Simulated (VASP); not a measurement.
Sr3V2O8: single point with PBE

Crystal: Sr3V2O8.

```
Sr V O
1.0
     2.84433    1.64217    6.72733
    -2.84433    1.64217    6.72733
     0.00000   -3.28435    6.72733
Sr V O
3 2 8
Direct
  0.00000 0.00000 0.00000
  0.79823 0.79823 0.79823
  0.20177 0.20177 0.20177
  0.59406 0.59406 0.59406
  0.40594 0.40594 0.40594
  0.67832 0.67832 0.67832
  0.32168 0.32168 0.32168
  0.73092 0.23489 0.73092
  0.73092 0.73092 0.23489
  0.23489 0.73092 0.73092
  0.26908 0.76511 0.26908
  0.76511 0.26908 0.26908
  0.26908 0.26908 0.76511
```

The cell isn't the ideal one: cell and atoms relaxed tightly for response.

```yaml
Program: VASP 6.6.1
Task: single point
Functional: PBE
Potentials_or_basis: VASP PAW PBE potentials, release 64 (Sr_sv, V_sv, O)
Cutoff: 520 eV
k_mesh: 6 × 6 × 6
Occupations: gaussian, width 0.01 eV
Spin: no spin polarisation
```

```json
{
  "Pressure": "0.7 GPa",
  "Largest force": "0.127 eV/Å",
  "Band gap on the k mesh": "3.58 eV, indirect (least direct gap 3.75 eV)"
}
```

Forces on the atoms (eV/Å):
```
Sr   0.000  0.000  0.000
Sr   0.000  0.000  0.014
Sr   0.000  0.000 -0.014
V    0.000  0.000 -0.031
V    0.000  0.000  0.031
O    0.000  0.000  0.127
O    0.000  0.000 -0.127
O    0.094 -0.054 -0.047
O    0.000  0.109 -0.047
O   -0.094 -0.054 -0.047
O   -0.094  0.054  0.047
O    0.094  0.054  0.047
O    0.000 -0.109  0.047
```

Stress tensor (GPa, compression positive):
```
0.65 0.00 0.00
0.00 0.65 0.00
0.00 0.00 0.96
```

Levels at points of the mesh, in eV from the valence-band top:
```tsv
k point	band 50	band 51	band 52	band 53	band 54	band 55
(0.00, 0.00, 0.00)	-0.33	-0.27	-0.02	3.86	3.86	3.87
(0.50, 0.00, 0.00)	-0.37	-0.31	-0.20	3.58	4.02	4.07
(0.50, 0.50, 0.00)	-0.41	-0.23	-0.07	3.84	3.86	4.00
(0.50, 0.50, 0.50)	-0.03	0.00	0.00	3.81	3.81	3.91
```

It took 23 min on 1 thread of Intel(R) Xeon(R) Platinum 8488C (Sapphire Rapids) (shared host), peak memory 0.61 GiB.

A k mesh can miss the band edges.
